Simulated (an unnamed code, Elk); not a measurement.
# Pb: computed DOS

```cif
data_structure
_symmetry_space_group_name_H-M 'P6_3/mmc'
_symmetry_Int_Tables_number 194
_cell_length_a 3.4800
_cell_length_b 3.4800
_cell_length_c 5.5900
_cell_angle_alpha 90.000
_cell_angle_beta 90.000
_cell_angle_gamma 120.000
_cell_volume 58.63
loop_
_atom_site_label
_atom_site_type_symbol
_atom_site_symmetry_multiplicity
_atom_site_Wyckoff_symbol
_atom_site_fract_x
_atom_site_fract_y
_atom_site_fract_z
_atom_site_occupancy
Pb1 Pb 2 c 0.33333 0.66667 0.25000 1
```

The runs use the primitive cell with vectors (3.480, 0.000, 0.000), (-1.740, 3.014, 0.000), (0.000, 0.000, 5.590) Å, to which the k mesh refers.

The cell is COD entry 1537623, as deposited and not checked against the literature; nothing was relaxed.

Spin–orbit coupling is left out, though it moves levels of the heavy atoms by tenths of an eV or more.

Level of theory: DFT, PBE, all-electron APW+lo, Dirac cores, scalar-relativistic bands in Elk 11.2.3 with local patches.

Settings: a Γ-centred 10×10×5 k mesh, Fermi–Dirac smearing of 0.0544 eV, R·Kmax = 8 on the mean sphere radius, lmax = 10, no spin polarisation; the unnamed code's LAPW agrees with Elk's plain run of this crystal in finding no gap (where the two part, Elk's levels and gaps are left out).

States per eV and cell, averaged over 0.4 eV, from -4.4 to 3.9 eV, with energies (bin centres) from the Fermi level; empty bins are left out. The partial columns, the largest 4 alone, are parts inside the muffin-tin spheres by angular momentum, or the part between the spheres (interstitial), summed over atoms of an element.

```tsv
E (eV)	total	Pb p	interstitial	Pb s	Pb d
-4.3	0.00	0.00	0.00	0.00	0.00
-3.9	0.09	0.04	0.05	0.00	0.00
-3.5	0.42	0.19	0.22	0.01	0.00
-3.1	0.87	0.38	0.44	0.04	0.01
-2.7	1.48	0.63	0.74	0.08	0.03
-2.3	1.46	0.62	0.71	0.09	0.03
-2.0	1.00	0.43	0.47	0.08	0.02
-1.6	0.93	0.40	0.43	0.09	0.02
-1.2	1.13	0.48	0.51	0.10	0.03
-0.8	0.91	0.39	0.41	0.08	0.03
-0.4	1.17	0.51	0.53	0.08	0.04
0.0	1.17	0.52	0.53	0.07	0.04
0.4	0.94	0.42	0.42	0.05	0.04
0.7	0.99	0.45	0.44	0.05	0.04
1.1	1.06	0.49	0.47	0.05	0.05
1.5	1.22	0.57	0.53	0.05	0.06
1.9	1.32	0.62	0.57	0.05	0.06
2.3	1.29	0.62	0.55	0.05	0.06
2.7	1.32	0.64	0.55	0.04	0.07
3.1	1.41	0.68	0.59	0.04	0.08
3.4	1.53	0.75	0.63	0.04	0.08
3.8	1.38	0.70	0.56	0.03	0.07
```

(1) Which of the resolved shells contributes most within 0.3 eV of the Fermi level?

## Answers

(1) Pb p, with 44 % of all states there; Pb s follows with 6 %.

Wall time of the runs with 2 atoms in the input: unnamed code, 33 s on one thread (processor not recorded). Some hosts were shared, so the times are rough. The unnamed code was a development build.
